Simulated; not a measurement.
**ScAl3C3, one structure, two calculations**

Cell: a COD entry, taken as it stands.

```cif
data_ScAl3C3
_symmetry_space_group_name_H-M 'P6_3/mmc'
_symmetry_Int_Tables_number 194
_cell_length_a 3.3550
_cell_length_b 3.3550
_cell_length_c 16.7760
_cell_angle_alpha 90.000
_cell_angle_beta 90.000
_cell_angle_gamma 120.000
loop_
_atom_site_label
_atom_site_type_symbol
_atom_site_symmetry_multiplicity
_atom_site_Wyckoff_symbol
_atom_site_fract_x
_atom_site_fract_y
_atom_site_fract_z
Sc Sc 2 a 0.0000 0.0000 0.0000
Al3 Al 4 f 0.3333 0.6667 0.1293
Al7 Al 2 d 0.3333 0.6667 0.7500
C9 C 2 c 0.3333 0.6667 0.2500
C11 C 4 f 0.3333 0.6667 0.5876
```

One atom of each set is listed.

First run. Computed with an electronic-structure code: DFT, PBE, plane waves and PAW, scalar-relativistic, 420 eV cutoff, Γ-centred 10×10×2 k-points, Fermi–Dirac smearing 0.02 eV.

```tsv
site	V_zz (10²¹ V/m²)	η
Sc	-0.038	0.00
Al3	-0.19	0.00
Al7	7.40	0.00
C9	1.10	0.00
C11	0.12	0.00
```

Second run. The same atoms and settings, except that the mesh is 11×11×2 and the Fermi–Dirac smearing is 0.05 eV.

Problem. Given the first result, estimate the second.

Solution. 

| site | V_zz | η | change of V_zz |
| --- | --- | --- | --- |
| Sc | -0.037 | 0.00 | 0.00 |
| Al3 | -0.19 | 0.00 | 0.00 |
| Al7 | 7.40 | 0.00 | 0.00 |
| C9 | 1.11 | 0.00 | +0.01 |
| C11 | 0.13 | 0.00 | +0.01 |

No V_zz moves by more than 0.01.

Semilocal functionals make gaps too small and can close them, so the real compound need not be a metal.

Of two timed runs behind this (inputs of 14 atoms), the shorter needed 17 s of wall time and the longer 19 s, on one thread of Arm Neoverse V2. Launch command: `dft run input.yaml --threads 1 --pin off --max-ram 2560MiB --backend cpu --events-out ev --progress --plain --runs-dir out`. The hosts were shared, so the times are rough. The program was a development build.
